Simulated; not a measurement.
Method: DFT r2SCAN, scalar-relativistic, plane waves, PAW.

Structure of SiRu:

```
Si Ru
1.0
     2.91304    0.00000    0.00000
     0.00000    2.91304    0.00000
     0.00000    0.00000    2.91304
Si Ru
1 1
Direct
  0.50000 0.50000 0.50000
  0.00000 0.00000 0.00000
```

Settings: cutoff 500 eV, Γ-centred mesh 14×14×14 on the computed 2-atom cell, Gaussian smearing of 0.10 eV; no spin polarisation.

Levels along Γ–X–M–Γ–R–X | R–M, in eV from the Fermi level, sorted by energy at each point. Points in fractions of the primitive reciprocal vectors: Γ (0.000 0.000 0.000), X (0.000 0.500 0.000), M (0.500 0.500 0.000), R (0.500 0.500 0.500).
```tsv
point	k (1/Å, with 2π)	band 7	band 8	band 9	band 10	band 11	band 12	band 13
Γ	0.000	-5.51	-1.14	-1.14	-1.14	2.70	2.70	2.70
-	0.154	-5.47	-1.37	-1.37	-1.13	2.32	3.00	3.00
-	0.308	-5.34	-1.88	-1.88	-1.08	1.52	3.74	3.74
-	0.462	-5.14	-2.45	-2.45	-1.01	0.84	4.71	4.71
-	0.616	-4.90	-2.97	-2.97	-0.93	0.59	5.81	5.81
-	0.770	-4.67	-3.37	-3.37	-0.86	0.75	6.11	6.98
-	0.924	-4.50	-3.62	-3.62	-0.81	1.04	5.60	8.23
X	1.079	-4.43	-3.70	-3.70	-0.79	1.19	5.42	9.38
-	1.232	-4.37	-3.79	-3.67	-0.92	1.17	5.49	8.94
-	1.387	-4.20	-4.01	-3.56	-1.27	1.12	5.53	7.96
-	1.541	-4.27	-3.98	-3.39	-1.71	1.02	5.19	6.72
-	1.695	-4.49	-3.81	-3.20	-2.15	0.88	4.60	5.71
-	1.849	-4.63	-3.83	-3.01	-2.51	0.75	4.04	5.05
-	2.003	-4.71	-4.17	-2.87	-2.74	0.68	3.65	4.72
M	2.157	-4.73	-4.73	-2.82	-2.82	0.66	3.51	4.62
-	2.375	-4.76	-3.94	-2.84	-2.74	0.69	3.67	4.90
-	2.593	-4.86	-3.55	-2.85	-2.53	0.80	3.58	6.09
-	2.811	-5.02	-3.51	-2.75	-2.21	1.06	3.29	7.29
-	3.028	-5.21	-3.39	-2.48	-1.84	1.50	3.02	6.20
-	3.246	-5.34	-2.62	-2.01	-1.49	2.03	2.81	4.63
-	3.464	-5.45	-1.60	-1.45	-1.24	2.50	2.71	3.28
Γ	3.682	-5.51	-1.14	-1.14	-1.14	2.70	2.70	2.70
-	3.949	-5.43	-1.76	-1.47	-1.47	2.80	2.80	3.04
-	4.216	-5.24	-2.86	-2.26	-2.26	3.04	3.04	3.55
-	4.483	-5.28	-3.53	-2.88	-2.88	3.34	3.34	3.59
-	4.750	-5.99	-3.18	-2.52	-2.52	2.32	3.63	3.63
-	5.016	-6.89	-1.56	-1.47	-1.47	-0.01	3.74	3.74
-	5.283	-7.52	-2.22	-0.13	-0.13	0.98	3.37	3.37
R	5.550	-7.74	-3.20	0.78	0.78	2.76	2.76	2.76
-	5.768	-7.57	-2.52	-0.09	0.26	2.07	2.14	3.78
-	5.986	-7.15	-1.34	-1.23	-0.92	0.75	1.65	5.45
-	6.204	-6.55	-2.49	-2.44	-0.62	1.16	1.43	6.35
-	6.422	-5.71	-3.31	-2.56	-1.84	1.27	3.45	6.15
-	6.639	-4.80	-3.93	-2.82	-1.80	1.18	5.81	5.88
-	6.857	-4.31	-4.02	-3.47	-1.06	1.17	5.58	8.02
X	7.075	-4.43	-3.70	-3.70	-0.79	1.19	5.42	9.38
R	7.075	-7.74	-3.20	0.78	0.78	2.76	2.76	2.76
-	7.229	-7.65	-2.85	0.09	0.77	2.38	2.38	3.23
-	7.383	-7.40	-1.95	-1.13	0.75	1.53	1.53	3.87
-	7.537	-6.98	-2.35	-0.75	0.53	0.53	0.73	4.28
-	7.691	-6.42	-3.40	-0.51	-0.51	0.60	0.70	4.49
-	7.846	-5.77	-4.20	-1.51	-1.51	0.68	1.95	4.58
-	8.000	-5.10	-4.70	-2.38	-2.38	0.67	3.05	4.62
M	8.154	-4.73	-4.73	-2.82	-2.82	0.66	3.51	4.62
```

Cost: 1 run of about 0.37 core-minutes, on Intel Xeon Platinum 8488C (Sapphire Rapids) (shared hosts).